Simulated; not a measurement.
All cells below were computed with r2SCAN (plane-wave PAW, no spin polarisation, atoms fixed as given).

Question: Rank them by band gap on the k mesh, smallest first (a metal counts as zero).
A.
K2Sn2O3 (500 eV, 5×5×5 mesh on the cell that ran, as a rule the primitive one, fermi-dirac 0.1 eV)
Space group R-3m:H (No. 166). a = 5.983 Å, b = 5.983 Å, c = 14.283 Å, α = 90.00°, β = 90.00°, γ = 120.00°
| atom | site | symmetry | x | y | z |
| --- | --- | --- | --- | --- | --- |
| O | 9d | .2/m | 0.1667 | 0.3333 | 0.8333 |
| Sn | 6c | 3m | 0.3333 | 0.6667 | 0.9068 |
| K | 3a | -3m | 0.0000 | 0.0000 | 0.0000 |
| K | 3b | -3m | 0.3333 | 0.6667 | 0.1667 |
B.
SrSb2O6 (500 eV, 6×6×5 mesh on the cell that ran, as a rule the primitive one, fermi-dirac 0.0194 eV)
Space group P-31m (No. 162). a = 5.319 Å, b = 5.319 Å, c = 5.413 Å, α = 90.00°, β = 90.00°, γ = 120.00°
```csv
atom,site,symmetry,x,y,z
Sr,1a,-3.m,0.0000,0.0000,0.0000
Sb,2d,3.2,0.6667,0.3333,0.5000
O,6k,..m,0.0000,0.6202,0.3035
```
C.
KAuS (500 eV, 5×5×4 mesh on the cell that ran, as a rule the primitive one, fermi-dirac 0.0114 eV)
Space group Cmcm (No. 63). a = 6.326 Å, b = 7.877 Å, c = 6.543 Å, α = 90.00°, β = 90.00°, γ = 90.00°
| atom | site | symmetry | x | y | z |
| --- | --- | --- | --- | --- | --- |
| K | 4c | m2m | 0.5000 | 0.8730 | 0.2500 |
| Au | 4a | 2/m.. | 0.0000 | 0.0000 | 0.0000 |
| S | 4c | m2m | 0.5000 | 0.2920 | 0.2500 |

Answer: A (1.33 eV), C (2.47 eV), B (3.71 eV).

Origins: K2Sn2O3, a database entry at a rescaled volume; SrSb2O6, a database entry at a rescaled volume; KAuS, a database entry at a rescaled volume. Caveats for one or more cells: no spin-orbit coupling, which can shift this gap by tenths of an eV.

Run times: 3 timed runs behind this (inputs of 6 to 9 atoms) needed 53 to 69 s of wall time each, on one thread (processor not recorded). The program was a development build.
